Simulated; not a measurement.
Write the native input for the program that does the following.

```
Task                : single point
Functional          : PBE
Potentials or basis : all-electron LAPW, scalar-relativistic
Cutoff              : 261 eV (chosen from the basis error)
Basis error allowed : 0.001 eV/atom
k mesh              : 12 × 12 × 12
Occupations         : fermi-dirac, width 0.05 eV
Spin                : no spin polarisation
```

Ti2Pd:

```
Pd Ti
1.0
    -1.54500    1.54500    5.02700
     1.54500   -1.54500    5.02700
     1.54500    1.54500   -5.02700
Pd Ti
1 2
Direct
  0.00000 0.00000 0.00000
  0.66000 0.66000 0.00000
  0.34000 0.34000 0.00000
```

These files were run (other wordings do the same):

input.yaml

```yaml
crystal:
  lattice:
    - [-1.545, 1.545, 5.027]
    - [1.545, -1.545, 5.027]
    - [1.545, 1.545, -5.027]
  atoms:
    - { symbol: Pd, position: [0.0, 0.0, 0.0] }
    - { symbol: Ti, position: [0.66, 0.66, 0.0] }
    - { symbol: Ti, position: [0.34, 0.34, 0.0] }
kpoints:
  mp_grid: { grid: [12, 12, 12] }
scf:
  occupations: { method: fermi_dirac, width: 0.05 }
hamiltonian:
  xc: pbe
  pseudopotentials: { kind: all_electron, lapw: { basis_error: 0.001 } }
output:
  forces: true
  stress: true
  eigenvalues: true
  populations: true
```

Potentials or basis: all-electron LAPW, scalar-relativistic.

Launch:

```sh
$ dft run input.yaml --threads 2 --pin off --max-ram 6144MiB --backend cpu --events-out ev --progress --plain --runs-dir out
```

Results of the run:

* Pressure: 2.6 GPa
* Largest force: 0.731 eV/Å
* Band gap on the k mesh: none (metal or under the smearing width)

Run time: 91 s on 2 threads of Intel(R) Xeon(R) Processor @ 2.50GHz (Skylake/Cascade Lake), on a shared host, peak memory 0.86 GiB.
